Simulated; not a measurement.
PrNi2B2C, 6 atoms in the cell. Symmetry: I4/mmm, No. 139, tetragonal system. The conventional cell has a = 3.713 Å, b = 3.713 Å, c = 9.920 Å, α = 90.00°, β = 90.00°, γ = 90.00°. Pr (site symmetry 4/mmm) has 4 C at 2.63 Å as nearest neighbours. Ni (site symmetry -4m2) is surrounded by 4 B at 2.10 Å. Around C (site symmetry 4/mmm) lie 2 B at 1.50 Å. B (site symmetry 4mm) is surrounded by 1 C at 1.50 Å. The cell is a database's computed one.

```yaml
Program: an electronic-structure code
Task: single point
Functional: PBE
Potentials_or_basis: built-in PAW
Cutoff: "420 eV (not typed: the program's choice for these potentials)"
k_mesh: 10 × 10 × 10
Occupations: fermi-dirac, width 0.05 eV
Spin: collinear spin, ferromagnetic start
Starting_moments: "[2.0, 1.0, 1.0, 0.0, 0.0, 0.0] μB"
```

Potentials or basis: built-in PAW.

The run is started by

```sh
$ dft run input.yaml --threads 2 --pin off --max-ram 5632MiB --backend cpu --events-out ev --progress --plain --runs-dir out
```

Hardware: 2 threads of Arm Neoverse V2, on a shared host.

Task: How long does it take, and how much memory?

Result: It took 6.5 min on 2 threads of Arm Neoverse V2 (shared host), peak memory 2.7 GiB. Counts: scf iterations 32, plane waves 1349, k points 102, bands 39.
